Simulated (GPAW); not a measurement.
Runs of GPAW 26.7.0 on I. The structure is orthorhombic, space group Cmce (No. 64). Conventional cell: a = 7.270 Å, b = 4.790 Å, c = 9.793 Å, α = 90.00°, β = 90.00°, γ = 90.00°. Around I (site symmetry m) lie 1 I at 2.68 Å. 

```csv
task,level,potentials or basis,cell,k mesh,cutoff (eV),smearing,ranks,optimizer,fmax,max steps,convergence,gap on the mesh (eV),pressure (GPa),V0 of scaled cells (Å³/atom),relaxed volume (Å³/atom),B0 (GPa),largest force (eV/Å)
equation of state,PBEsol,"PAW data sets generated in the run's folder for this functional, pw",as given,7 × 7 × 3,600,fermi-dirac 0.05 eV,4,-,-,-,-,-,-,(b),-,24,-
relaxation of cell and atoms,PBEsol+D4,"PAW data sets generated in the run's folder for this functional, pw",relaxed,5 × 5 × 2,600,fermi-dirac 0.05 eV,-,BFGS,0.02 eV/Å,60,density=1e-05 forces=0.0001,0.75,0.0,-,(a),-,0.01
equation of state,LDA,"the program's PAW data sets (release 1.2.1) made for this functional, pw",as given,6 × 6 × 3,600,fermi-dirac 0.05 eV,-,-,-,-,-,-,-,41.62,-,28,-
band structure,PBEsol,"PAW data sets generated in the run's folder for this functional, pw",as given,6 × 6 × 3,600,fermi-dirac 0.05 eV,-,-,-,-,-,1.25,0.3,-,-,-,0.91
relaxation of cell and atoms,PBEsol+D3(BJ)+ATM,"PAW data sets generated in the run's folder for this functional, pw",relaxed,5 × 5 × 2,600,fermi-dirac 0.05 eV,-,BFGS,0.02 eV/Å,60,density=1e-05 forces=0.0001,0.75,0.0,-,36.26,-,0.01
band structure,LDA,"the program's PAW data sets (release 1.2.1) made for this functional, pw",as given,6 × 6 × 3,600,fermi-dirac 0.05 eV,-,-,-,-,-,1.20,-0.6,-,-,-,0.88
dielectric tensor,LDA,"the program's PAW data sets (release 1.2.1) made for this functional, pw",as given,6 × 6 × 3,450,fermi-dirac 0.001 eV,-,-,-,-,-,1.20,-,-,-,-,-
relaxation of cell and atoms,PBEsol+D3,"PAW data sets generated in the run's folder for this functional, pw",relaxed,5 × 5 × 2,600,fermi-dirac 0.05 eV,-,BFGS,0.02 eV/Å,60,density=1e-05 forces=0.0001,0.87,0.0,-,37.56,-,0.02
```

Alike in all rows: no spin polarisation.

**Question.** Estimate the missing entries.

**Answer.** (a) 37.02; (b) 43.19.

Caveats: spin-orbit coupling is left out, which moves the levels of the heavy elements (some runs); the real-space grid changes only in steps as the cell moves (some runs); an odd mesh through Γ misses points on the zone boundary, where band edges often lie (some runs); the cell was scaled at fixed shape and fractional positions, which overstates the stiffness of a crystal with free parameters, most of all of layers and chains (some runs); the long-wavelength limit can be off by a per cent or two (some runs).

A k mesh can miss the band edges, and the runs leave out spin-orbit coupling on I.

Not every run made on this cell is shown here.

Timing: 7 of the runs behind this (GPAW; inputs of 4 atoms) needed 86 s to 21 min of wall time each (median 6.6 min), on 1 to 4 threads or MPI ranks of various AMD EPYC, Arm Neoverse and Intel Xeon processors. Of these: LDA band structure, 86 s on one thread; PBEsol band structure, 89 s on one thread; PBEsol equation of state, 3 min on 4 MPI ranks; PBEsol+D3 cell relaxation, 6.6 min on one thread; LDA equation of state, 15 min on one thread. The times give a sense of scale, and aren't a controlled comparison. The hosts were shared with other jobs, which can slow a run.
